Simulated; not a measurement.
# Calculated 139La NMR of the central transition for LaF3

Cell: an entry of the Crystallography Open Database (COD), its atoms then relaxed with PBE in this cell.

```cif
data_LaF3
_symmetry_space_group_name_H-M 'P-3c1'
_symmetry_Int_Tables_number 165
_cell_length_a 7.1900
_cell_length_b 7.1900
_cell_length_c 7.3670
_cell_angle_alpha 90.000
_cell_angle_beta 90.000
_cell_angle_gamma 120.000
loop_
_atom_site_label
_atom_site_type_symbol
_atom_site_symmetry_multiplicity
_atom_site_Wyckoff_symbol
_atom_site_fract_x
_atom_site_fract_y
_atom_site_fract_z
La La 6 f 0.6576 0.0000 0.2500
F7 F 12 g 0.3693 0.0591 0.0804
F19 F 4 d 0.3333 0.6667 0.1828
F23 F 2 a 0.0000 0.0000 0.2500
```

One atom of each set is listed.

All values are calculated (DFT, PBE, plane waves and PAW, scalar-relativistic, 420 eV cutoff, Γ-centred 3×3×3 k-points, Fermi–Dirac smearing 0.02 eV), not measured.

139La has I = 7/2 and Q = 206.0 mb (Pyykkö 2018); at 11.7 T its Larmor frequency is ν₀ = 70.9 MHz (from the bare nuclear moment; shielding lowers the observed one by a per cent or two). Only the quadrupole interaction is simulated: positions count from each site's isotropic chemical shift, and shift anisotropy, dipolar and J coupling are left out.

Simulated pattern of one La site (static powder, Gaussian broadening 5 kHz):

offset (kHz), height and a bar:
```
    -89.2          0 
    -83.2         11 ###
    -77.3         29 #########
    -71.3         31 #########
    -65.3         33 ##########
    -59.4         35 ##########
    -53.4         37 ###########
    -47.4         39 ############
    -41.4         42 ############
    -35.5         45 #############
    -29.5         49 ###############
    -23.5         55 ################
    -17.6         63 ###################
    -11.6         79 ########################
     -5.6         98 ##############################
      0.3         94 ############################
      6.3        100 ##############################
     12.3         58 #################
     18.3         36 ###########
     24.2         31 #########
     30.2         29 #########
     36.2         26 ########
     42.1         10 ###
     48.1          0
```

(1) Which |C_Q| and η does the pattern imply?

Answers

(1) The pattern spans 124 kHz before broadening and its centre of gravity is at -16.6 kHz, which fixes P_Q; the places of the horns and steps fix η. That gives P_Q = 21.5 MHz, |C_Q| = 19.2 MHz and η = 0.85. The sign of C_Q can't be read from the pattern.

Without spin–orbit coupling (the program notes it for La) the gradients can shift by some per cent, and by up to a factor of two, as the program warns.

Timing: the run behind this (24 atoms in its input) took 81 s (wall time) on one thread of Intel Xeon Platinum 8259CL (Skylake/Cascade Lake). Command: `dft run input.yaml --threads 1 --pin off --max-ram 3072MiB --backend cpu --events-out ev --progress --plain --runs-dir out`. The host was shared, and the program was a development build.
